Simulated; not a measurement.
Runs of the program on SnS. The structure is cubic, space group Fm-3m (No. 225). The conventional cell has a = 5.800 Å, b = 5.800 Å, c = 5.800 Å, α = 90.00°, β = 90.00°, γ = 90.00°. Sn (site symmetry m-3m) is surrounded by 6 S at 2.90 Å. Around S (site symmetry m-3m) lie 6 Sn at 2.90 Å. Measurements of this composition are mostly on another form, of space group No. 62.

| task | level | potentials or basis | cell | k mesh | cutoff (eV) | smearing | basis error allowed | mesh quality | gap on the mesh (eV) | pressure (GPa) |
| --- | --- | --- | --- | --- | --- | --- | --- | --- | --- | --- |
| relaxation of cell and atoms | PBE+D3(BJ) | all-electron LAPW, scalar-relativistic | relaxed | 8 × 8 × 8 | - | tetrahedron | 0.001 eV/atom | not flagged | 0.66 | 0.0 |
| single point | PBE | all-electron LAPW, scalar-relativistic | as given | 8 × 8 × 8 | 181 | gaussian 0.02 eV | 0.001 eV/atom | not flagged | 0.63 | 1.3 |
| single point | PBEsol | all-electron LAPW, scalar-relativistic | as given | 8 × 8 × 8 | 181 | gaussian 0.1 eV | 0.001 eV/atom | not flagged | 0.66 | (b) |
| single point | LDA | all-electron LAPW, scalar-relativistic | as given | 8 × 8 × 8 | 182 | fermi-dirac 0.02 eV | 0.001 eV/atom | not flagged | 0.66 | -3.4 |
| single point | PBEsol0 | all-electron PAW datasets made for the crystal | as given | 4 × 4 × 4 | 290 | fermi-dirac 0.02 eV | - | coarse | 1.03 | (a) |

Alike in all rows: no spin polarisation.

Q: Estimate the missing entries.

A: (a) -3.7; (b) -1.8.

Caveats: some runs use coarse meshes; spin-orbit coupling is left out, which moves the levels of the heavy elements; with tetrahedron occupations forces and stress needn't match the slope of the energy (some runs).

A k mesh can miss the band edges, and the runs leave out spin-orbit coupling on Sn.

The runs don't all hold the same shells in valence.

Wall-clock times with 2 atoms in the input: LDA single point, 4.1 s; PBE single point, 4.3 s; PBEsol single point, 4.4 s; PBE+D3(BJ) cell relaxation, 12 s; PBEsol0 single point, 22 s. They ran on one thread of Arm Neoverse V2. Launch command: `dft run input.yaml --threads 1 --pin off --max-ram 3072MiB --backend cpu --events-out ev --progress --plain --runs-dir out`. Each time covers all that its run computed. The hosts were shared with other jobs. The program was a development build.
